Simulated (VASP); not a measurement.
The system is SiO2.

```
CELL_PARAMETERS angstrom
3.97557 2.29530 2.61654
-3.97557 2.29530 2.61654
0.00000 -4.59060 2.61654
ATOMIC_POSITIONS crystal
Si 0.28433 0.50000 0.71567
Si 0.50000 0.71567 0.28433
Si 0.71567 0.28433 0.50000
O 0.33352 0.66648 0.00000
O 0.66648 0.00000 0.33352
O 0.00000 0.33352 0.66648
O 0.69051 0.50000 0.30949
O 0.50000 0.30949 0.69051
O 0.30949 0.69051 0.50000
```

The cell comes from a database or a generator and needn't be the stable form of this composition.

Base run:

| Quantity | Value |
| --- | --- |
| Program | VASP 6.6.1 |
| Functional | r2SCAN |
| Potentials or basis | VASP PAW PBE potentials, release 64 (Si, O) |
| Cutoff | 520 eV |
| k mesh | 6 × 6 × 6 |
| Occupations | gaussian, width 0.02 eV |
| Spin | no spin polarisation |

Its results: band gap on the k mesh 6.36 eV, indirect (least direct gap 6.37 eV).

The run is repeated on the same cell with these changes: functional from r2SCAN to LDA; potentials or basis from VASP PAW PBE potentials, release 64 (Si, O) to VASP PAW LDA potentials, release 64 (Si, O). What comes out?

Band gap on the k mesh 5.55 eV, indirect (least direct gap 5.56 eV).

Wall times with 9 atoms in the input: LDA band structure, 3 min; r2SCAN band structure, 7.7 min. They ran on 2 MPI ranks of Intel Xeon 6975P-C (Granite Rapids). Launch command: `mpirun -np 2 vasp_std > vasp.out`. This isn't a like-for-like benchmark. The hosts were shared with other jobs.
